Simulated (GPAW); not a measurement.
Set up this calculation in GPAW 26.7.0, as an ASE script.

- Task: relaxation of cell and atoms
- Functional: revPBE
- Dispersion: D4
- Potentials or basis: the program's PAW data sets (release 1.2.1) made for this functional
- Cutoff: 600 eV
- Basis: pw
- k mesh: 9 × 9 × 4
- Occupations: fermi-dirac, width 0.05 eV
- Spin: no spin polarisation
- Maxiter: 150
- Optimizer: LBFGS
- Fmax: 0.02 eV/Å
- Max steps: 40
- Convergence: density=1e-05 forces=0.0001

Crystal: MoS2.

```xyz
3
Lattice="3.2275 0.0000 0.0000 -1.6137 2.7951 0.0000 0.0000 0.0000 6.3125" Properties=species:S:1:pos:R:3 pbc="T T T"
Mo    0.0000    0.0000    3.1562
S     1.6137    0.9317    4.7008
S     0.0000    1.8634    1.6117
```

Measurements of this composition are mostly on another form, of space group No. 194.

One way to write it, as run:

run.py

```python
from ase import Atoms
from ase.calculators.mixing import SumCalculator
from ase.filters import FrechetCellFilter
from ase.io import write
from ase.optimize import LBFGS
from dftd4.ase import DFTD4
from gpaw import GPAW, PW

atoms = Atoms(['Mo', 'S', 'S'],
              cell=[[3.2274645616, 0.0, 0.0],
                    [-1.6137322808, 2.7950663001, 0.0],
                    [0.0, 0.0, 6.31247342]],
              scaled_positions=[[0.0, 0.0, 0.5],
                                [0.6666666667, 0.3333333333, 0.74468068],
                                [0.3333333333, 0.6666666667, 0.25531932]],
              pbc=True)

calc = GPAW(mode=PW(600),
            xc='revPBE',
            kpts={'size': (9, 9, 4), 'gamma': True},
            occupations={'name': 'fermi-dirac', 'width': 0.05},
            nbands=25,
            convergence={'density': 1e-05, 'forces': 0.0001},
            maxiter=150,
            txt='gpaw.txt')
atoms.calc = SumCalculator([calc, DFTD4(method='revpbe')])
opt = LBFGS(FrechetCellFilter(atoms), trajectory='relax.traj', logfile='-')
done = opt.run(fmax=0.02, steps=40)
calc.write('gs.gpw')
write('result.traj', atoms)
print('Converged:', done)
print('Cell:', atoms.cell.cellpar().round(4))
print('Volume:', round(atoms.get_volume(), 4))
print(atoms.get_scaled_positions().round(5))
```

Potentials or basis: the program's PAW data sets (release 1.2.1) made for this functional, pw.

Command:

```console
$ OMP_NUM_THREADS=1 python run.py
```

Results of the run:

The relaxed volume is 16.32 Å³/atom. The relaxed cell is a = 3.168 Å, b = 3.168 Å, c = 5.633 Å, α = 90.00°, β = 90.00°, γ = 120.00°, the space group after relaxing (to 0.05 Å) is P-3m1 (No. 164) and the energy gained by relaxing is 51.2 meV/atom. The ionic steps are 11 and the pressure after relaxing is 0.1 GPa. The largest force after relaxing is 0.006 eV/Å and the band gap on the k mesh is none (metal or under the smearing width). The dispersion energy per atom is -0.861 eV.

Caveat: the real-space grid changes only in steps as the cell moves.

Wall time 11 min on 1 thread of Arm Neoverse V2 (shared host), peak memory 0.55 GiB.
